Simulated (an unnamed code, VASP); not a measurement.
## Two plane-wave programs on Si2Ru

Contents of INCAR:

```
PREC = Accurate ; ENCUT = 520
EDIFF = 1E-7 ; ISMEAR = -1
SIGMA = 0.05 ; LREAL = False
LASPH = True ; NELM = 100
ALGO = Normal ; ISIF = 2
LWAVE = False ; LCHARG = False
GGA = PE ; NBANDS = 18
```

File KPOINTS:

```
regular mesh
0
Gamma
  8 8 8
```

POSCAR

```
Si2Ru
1.0
    0.0000000000      2.8412940000      2.8412940000
    2.8412940000      0.0000000000      2.8412940000
    2.8412940000      2.8412940000      0.0000000000
Ru Si
1 2
Direct
    0.0066680000     -0.0154140000      0.0030230000
    0.7466330000      0.7550040000      0.7487660000
    0.2606820000      0.2396290000      0.2617440000
```

The input input.yaml:

```yaml
crystal:
  lattice:
    - [0.0, 2.841294, 2.841294]
    - [2.841294, 0.0, 2.841294]
    - [2.841294, 2.841294, 0.0]
  atoms:
    - { symbol: Ru, position: [0.006668, -0.015414, 0.003023] }
    - { symbol: Si, position: [0.746633, 0.755004, 0.748766] }
    - { symbol: Si, position: [0.260682, 0.239629, 0.261744] }
hamiltonian:
  xc: pbe
  pseudopotentials: { kind: paw }
kpoints:
  mp_grid: { grid: [8, 8, 8] }
scf:
  occupations: { method: fermi_dirac, width: 0.05 }
output:
  forces: true
  stress: true
  eigenvalues: true
```

Change from the starting cell: atoms moved at random, drawn with an rms of 0.05 Å.

Alike in both runs: task single point; functional PBE; k mesh 8 × 8 × 8; occupations fermi-dirac, width 0.05 eV; no spin polarisation.

|  | VASP | unnamed code |
| --- | --- | --- |
| version | VASP 6.6.1 | unnamed code |
| potentials or method | VASP PAW PBE potentials, release 64 (Ru_pv, Si) | unnamed-code PAW |
| plane-wave cutoff (eV) | 520 | 420 |
| valence electrons in the cell | 22 | 24 |

|  | VASP | unnamed code | unnamed code less VASP |
| --- | --- | --- | --- |
| gap on the k mesh at the Fermi level (eV) | none | none | - |
| pressure (GPa) | -0.2 | -0.2 | +0.02 |
| largest component of the traceless stress (GPa) | 2.71 | 2.70 | -0.011 |
| rms of the force components (eV/Å) | 0.195 | 0.194 | -0.0017 |

Atom by atom the forces differ by 0.002 eV/Å (rms over components). A gap of «none» marks a metal or a gap that the smearing closes. With one functional, cell and mesh, what is left measures potentials, basis and numerics. The two sets of potentials don't hold the same shells in valence.

How long it took:

- unnamed code: 3.9 s of wall time on 2 threads of an Intel Xeon 6975P-C (Granite Rapids), started by `dft run input.yaml --threads 2 --pin off --max-ram 5120MiB --backend cpu --events-out ev --progress --plain --runs-dir out`.

Each time is that of a single run on a shared host, so it is rough. A time includes anything else that the run computed. The unnamed code was a development build. These times show the scale of the cost.
